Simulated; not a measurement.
AgAu under changes of volume

One of the cells (17.522 Å³/atom); the others are scaled copies at fixed shape and fractional positions:

```
CELL_PARAMETERS angstrom
2.93517 0.00000 0.00000
-1.46758 2.54193 0.00000
0.00000 0.00000 4.69691
ATOMIC_POSITIONS crystal
Au 0.66667 0.33333 0.00000
Ag 0.00000 0.00000 0.50000
```

The cell comes from a database or a generator and needn't be the stable form of this composition.

- Program: an electronic-structure code
- Functional: LDA
- Potentials or basis: built-in PAW
- Cutoff: 420 eV (not typed: the program's choice for these potentials)
- k mesh: 10 × 10 × 6
- Occupations: fermi-dirac, width 0.05 eV
- Spin: no spin polarisation

```csv
volume (Å³/atom),energy over the lowest point (meV/atom),pressure (GPa)
16.470,0.00,-1.4
16.821,?,?
17.171,19.30,-7.1
17.522,37.30,-9.3
17.872,59.90,-11.3
18.223,86.51,-13.0
18.573,116.57,-14.5
```

Question: What does the run at 16.821 Å³/atom give?

Answer: Energy over the lowest point 6.59 meV/atom; pressure -4.5 GPa.

Worked out: A Birch-Murnaghan fit of order 3 (a polynomial in V^(-2/3)) to the other rows has its minimum at 16.31 Å³/atom, just outside them, with B0 = V·E''(V) = 158 GPa and B' = 5.3 at fixed shape and positions, which overstates the stiffness. It gives 6.62 meV/atom at 16.821 Å³/atom, against the run's 6.59, and -dE/dV = -4.5 GPa, against -4.5.

Energies are extrapolated to zero smearing.

Caveats: the PAW data sets come from PBE, with cores solved anew for the run's functional, which leaves a small shift of forces and pressure.

Time and hardware: 7 timed runs behind this (LDA single point; inputs of 2 atoms) took 2.7 to 4.4 s of wall time each (median 3 s), on one thread of Intel Xeon at 2.3 GHz. Launch command: `dft run input.yaml --threads 1 --pin off --max-ram 3584MiB --backend cpu --events-out ev --progress --plain --runs-dir out`. The hosts were shared, so the times are rough. The program was a development build.
